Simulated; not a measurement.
Crystal: BiClO.

```
Bi Cl O
1.0
     3.88551    0.00000    0.00000
     0.00000    3.88551    0.00000
     0.00000    0.00000    7.34890
Bi Cl O
2 2 2
Direct
  0.00000 0.50000 0.67096
  0.50000 0.00000 0.32904
  0.50000 0.00000 0.85280
  0.00000 0.50000 0.14720
  0.50000 0.50000 0.50000
  0.00000 0.00000 0.50000
```

Base run:

* Program: an electronic-structure code
* Functional: PBE
* Potentials or basis: built-in PAW
* Cutoff: 420 eV (not typed: the program's choice for these potentials)
* k mesh: 7 × 7 × 4
* Occupations: gaussian, width 0.012 eV
* Spin: no spin polarisation

Its results: band gap on the k mesh 2.64 eV, indirect (least direct gap 3.02 eV); pressure 4.2 GPa; largest force 0.337 eV/Å.

Q: The run is repeated on the same cell with these changes: functional from PBE to r2SCAN; cutoff from 420 eV (not typed: the program's choice for these potentials) to 500 eV (not typed: the program's choice for these potentials); occupations from gaussian, width 0.012 eV to fermi-dirac, width 0.05 eV. What comes out?

A: Band gap on the k mesh 3.05 eV, indirect (least direct gap 3.47 eV); pressure 1.3 GPa; largest force 0.039 eV/Å.

Caveats: spin-orbit coupling is left out, which as a rule narrows the gap of such compounds by several tenths of an eV; odd divisions of the mesh miss points on the zone boundary, where band edges often lie, so the gap on the mesh can be too wide (some runs); the PAW data sets come from PBE, with cores solved anew for the run's functional, which leaves a small shift of forces and pressure (some runs).

Wall times with 6 atoms in the input: PBE single point, 1.9 s; r2SCAN band structure, 11 s. They ran on 2 threads of Intel Xeon 6975P-C (Granite Rapids). Launch command: `dft run input.yaml --threads 2 --pin off --max-ram 5632MiB --backend cpu --events-out ev --progress --plain --runs-dir out`. Each time covers all that its run computed. The hosts were shared, and the program was a development build.
